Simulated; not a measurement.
The system is MnAu4.

```
Au Mn
1.0
    -3.26528    3.26528    2.00106
     3.26528   -3.26528    2.00106
     3.26528    3.26528   -2.00106
Au Mn
4 1
Direct
  0.60154 0.20461 0.80616
  0.79539 0.60154 0.39693
  0.20461 0.39846 0.60307
  0.39846 0.79539 0.19384
  0.00000 0.00000 0.00000
```

The cell is a database's computed one.

- Program: an electronic-structure code
- Task: relaxation of cell and atoms
- Functional: RPBE
- Dispersion: D3(BJ)
- Potentials or basis: built-in PAW
- Cutoff: 420 eV (not typed: the program's choice for these potentials)
- k mesh: 8 × 8 × 8
- Occupations: fermi-dirac, width 0.05 eV
- Spin: collinear spin, ferromagnetic start
- Starting moments: [0.0, 0.0, 0.0, 0.0, 4.0] μB

At the start: volume 17.07 Å³/atom.

Task: Where does the relaxation end?

Result: It ends after 6 steps and the volume is 14.54 Å³/atom (-14.8 %); space group I4/m (No. 87, to 0.05 Å); moment 3.88 μB per cell.

The path:
| step | energy change (eV) | largest force (eV/Å) | volume (Å³) |
| --- | --- | --- | --- |
| 1 | 0.0000 | 0.1682 | 85.34 |
| 2 | -1.2819 | 0.2673 | 73.48 |
| 3 | -1.2926 | 0.0679 | 72.42 |
| 4 | -1.2937 | 0.0032 | 72.74 |
| 5 | -1.2937 | 0.0004 | 72.72 |
| 6 | -1.2868 | 0.0006 | 72.72 |

Final structure:
```
Au Mn
1.0
    -3.09388    3.09388    1.89921
     3.09388   -3.09388    1.89921
     3.09388    3.09388   -1.89921
Au Mn
4 1
Direct
  0.60125 0.20363 0.80489
  0.79637 0.60125 0.39762
  0.20363 0.39875 0.60238
  0.39875 0.79637 0.19511
  0.00000 0.00000 0.00000
```

Caveat: the plane-wave basis is chosen anew once the cell has moved, so the energies of steps on either side of that aren't comparable; the PAW data sets come from PBE, with cores solved anew for the run's functional, which leaves a small shift of forces and pressure.

The RPBE+D3(BJ) cell relaxation behind this (5 atoms in its input) took 75 s of wall time on 2 threads of Intel Xeon Platinum 8488C (Sapphire Rapids), with a peak memory of 0.84 GiB. Launch command: `dft run input.yaml --threads 2 --pin off --max-ram 5632MiB --backend cpu --events-out ev --progress --plain --runs-dir out`. The host was shared, so the time is rough. The program was a development build.
